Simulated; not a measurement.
**Work and stress of cleavage in Ga$_{2}$AsP**

All numbers below come from DFT r2SCAN, scalar-relativistic, plane waves, PAW. Cutoff 500 eV, Γ-centred 8×8×2 k-points, Gaussian smearing of 0.05 eV. No spin polarisation. Energies are free energies at this smearing, counted from the undisturbed cell; pressure is positive in compression.

Zero of the scan (relaxed at this level; it needn't be the usual structure):

```
CELL_PARAMETERS angstrom
-1.96483 -3.40318 0.00000
1.96483 -3.40318 0.00000
0.00000 0.00000 19.26150
ATOMIC_POSITIONS crystal
Ga 0.00000 0.00000 0.60306
Ga 0.33333 0.33333 0.93640
Ga 0.66667 0.66667 0.26973
Ga 0.00000 0.00000 0.10793
Ga 0.33333 0.33333 0.44126
Ga 0.66667 0.66667 0.77459
P 0.00000 0.00000 0.23050
P 0.33333 0.33333 0.56383
P 0.66667 0.66667 0.89717
As 0.00000 0.00000 0.73031
As 0.33333 0.33333 0.06364
As 0.66667 0.66667 0.39698
```

The cut lies on the cell's a–b face, a (0 0 -1) plane (indices in the standard cell, whose axes needn't be the Cartesian ones shown) of area 13.37 Å², between layers 2.45 Å apart. Vector c is lengthened by d along the normal with the atoms' Cartesian places fixed: one unrelaxed cut a cell. The traction is positive where the two halves pull on each other.

| d (Å) | energy (J/m²) | traction (GPa) |
| --- | --- | --- |
| -0.30 | 0.59 | -48.3 |
| -0.15 | 0.12 | -17.6 |
| 0.00 | 0.00 | 0.0 |
| 0.25 | 0.20 | 13.7 |
| 0.50 | 0.61 | 17.8 |
| 0.75 | 1.06 | 17.9 |
| 1.00 | 1.49 | 16.1 |
| 1.50 | 2.15 | 10.9 |
| 2.00 | 2.57 | 6.1 |
| 3.00 | 2.93 | 1.7 |
| 4.50 | 3.03 | 0.2 |
| 6.00 | 3.05 | 0.1 |

Q: What are the work of separation and the cleavage stress, and do they fit the universal binding curve?

A: The energy levels off near W ≈ 3.05 J/m² (the traction is down to 0.1 GPa), the energy of the two unrelaxed faces, 1.52 J/m² each on average. The largest sampled traction is 17.9 GPa at d = 0.75 Å, and a parabola through it and its two neighbours peaks at σ_max ≈ 18.1 GPa, d ≈ 0.63 Å. The curve E = W[1 − (1 + d/ℓ)exp(−d/ℓ)] peaks in traction at d = ℓ with σ_max = W/(eℓ); with 1 J/m² per Å = 10 GPa this W and σ_max give ℓ = 0.62 Å. A parabola through that curve at the same three d peaks at 0.63 Å, against 0.63 Å here, a fair fit. The cut parts unlike faces (Ga and As); in an ionic crystal that makes them polar, and the energy then depends on the thickness of the slab. The opened faces are metallic here, and spin polarisation, left out, could lower W. Real crystals break at far lower stress, because cracks concentrate it, and on the plane of lowest W, which needn't be this one.

The cut is rigid; relaxing the faces lowers these energies and usually the stresses.

The gap closes along the scan, which can put kinks into the curve.

Cost: 12 runs of about 15 core-minutes in all, on Intel Xeon Platinum 8488C (Sapphire Rapids) (shared hosts).